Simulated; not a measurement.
# How much does the functional matter for the cell of SbPd?

The starting cell is an entry of the Crystallography Open Database (1991):

```
Sb Pd
1.0
     4.07530    0.00000    0.00000
    -2.03765    3.52931    0.00000
     0.00000    0.00000    5.59100
Sb Pd
2 2
Direct
  0.33333 0.66667 0.25000
  0.66667 0.33333 0.75000
  0.00000 0.00000 0.00000
  0.00000 0.00000 0.50000
```

Atoms and cell were relaxed at zero pressure with plane-wave PAW DFT (one set of PAW datasets, made under PBE, for all functionals; 420 eV, r2SCAN 500 eV; 9×9×6 Γ-centred mesh, fermi-dirac occupations of width 0.100 eV; no spin polarisation, no spin-orbit coupling, no dispersion correction), keeping the symmetry (P6_3/mmc, No. 194).

Four functionals were used, LDA, PBEsol, PBE and r2SCAN. Their relaxed conventional cells, unnamed:

```csv
run,a (Å),c (Å),volume (Å³/atom)
A,4.111,5.644,20.66
B,4.149,5.674,21.15
C,4.059,5.517,19.68
D,4.091,5.565,20.17
```

**Question.** Which run is LDA's and which PBE's?

**Answer.** C is LDA, which overbinds and gives the smallest cell, and B is PBE, as a rule the largest. Of the two between, D is PBEsol and A is r2SCAN, an order that varies from crystal to crystal. Formation energies in eV an atom: LDA -0.463, PBEsol -0.457, PBE -0.426, r2SCAN -0.430.

Caveats: each relaxation keeps the start's symmetry, so a distorted cell may lie lower; computed cells are at 0 K with fixed nuclei; formation energies are at zero smearing against the elements' usual phases under the same functional, gases as free molecules, uncorrected.

Cost: 5 timed runs behind this (inputs of 4 atoms) took 21 to 63 s of wall time each (median 22 s), on 2 threads of Arm Neoverse V1. Launch command: `dft run input.yaml --threads 2 --pin off --max-ram 5632MiB --backend cpu --events-out ev --progress --plain --runs-dir out`. The hosts were shared with other jobs. The program was a development build.
